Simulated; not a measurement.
# SnPt: a single-point run

The task is a single-point run on SnPt. The structure is shown as the input types it.

Computed with an electronic-structure code (DFT, PBE, all-electron PAW with datasets made for the crystal, scalar-relativistic, unless a step's input says otherwise).

### Step 1. The starting structure

The structure is hexagonal, space group P6_3/mmc (No. 194). Conventional cell: a = 7.751 Å, b = 7.751 Å, c = 10.281 Å, α = 90.00°, β = 90.00°, γ = 120.00°.

As a file:

```xyz
4
Lattice="7.7505 0.0000 0.0000 -3.8753 6.7122 0.0000 0.0000 0.0000 10.2811" Properties=species:S:1:pos:R:3 pbc="T T T"
Sn    0.0000    4.4748    2.5703
Sn    3.8753    2.2374    7.7108
Pt    0.0000    0.0000    0.0000
Pt    0.0000    0.0000    5.1405
```

### Step 2. The calculation

input.yaml

```yaml
crystal:
  lattice:
    - [7.75052542, 0.0, 0.0]
    - [-3.87526271, 6.7121519, 0.0]
    - [0.0, 0.0, 10.28105485]
  atoms:
    - { symbol: Sn, position: [0.3333333333, 0.6666666667, 0.25] }
    - { symbol: Sn, position: [0.6666666667, 0.3333333333, 0.75] }
    - { symbol: Pt, position: [0.0, 0.0, 0.0] }
    - { symbol: Pt, position: [0.0, 0.0, 0.5] }
kpoints:
  mp_grid: { grid: [9, 9, 6] }
  band_path:
    path:
      - [0.0, 0.0, 0.0]
      - [0.5, 0.0, 0.0]
      - [0.3333333333, 0.3333333333, 0.0]
      - [0.0, 0.0, 0.0]
      - [0.0, 0.0, 0.5]
      - [0.5, 0.0, 0.5]
      - [0.3333333333, 0.3333333333, 0.5]
      - [0.0, 0.0, 0.5]
      - [0.5, 0.0, 0.5]
    npoints: 8
scf:
  occupations: { method: fermi_dirac, width: 0.08 }
  max_iter: 75
hamiltonian:
  xc: pbe
  pseudopotentials: { kind: all_electron, datasets: crystal }
output:
  forces: true
  stress: true
  eigenvalues: true
  efg: { contact_densities: true }
```

Command:

```console
$ dft run input.yaml --threads 1 --pin off --max-ram 3072MiB --backend cpu --events-out ev --progress --plain --runs-dir out
```

**Question.** How will this run end, and is anything wrong with its input?

The program finished normally, with warnings (crystal datasets made, gradients without spin orbit, printed levels off). That alone doesn't make the input a sound one.

The structure is inflated by the factor 1.89 between bohr and ångström. The shortest distance in the input is 5.14 Å, between atoms 3 (Pt) and 4 (Pt).

What to do: divide the lengths by 1.8897.

Time and hardware: of two timed runs behind this (inputs of 4 atoms), the shorter needed 56 s of wall time and the longer 2.8 min, on one thread of Arm Neoverse V1. The hosts were shared with other jobs. The program was a development build.
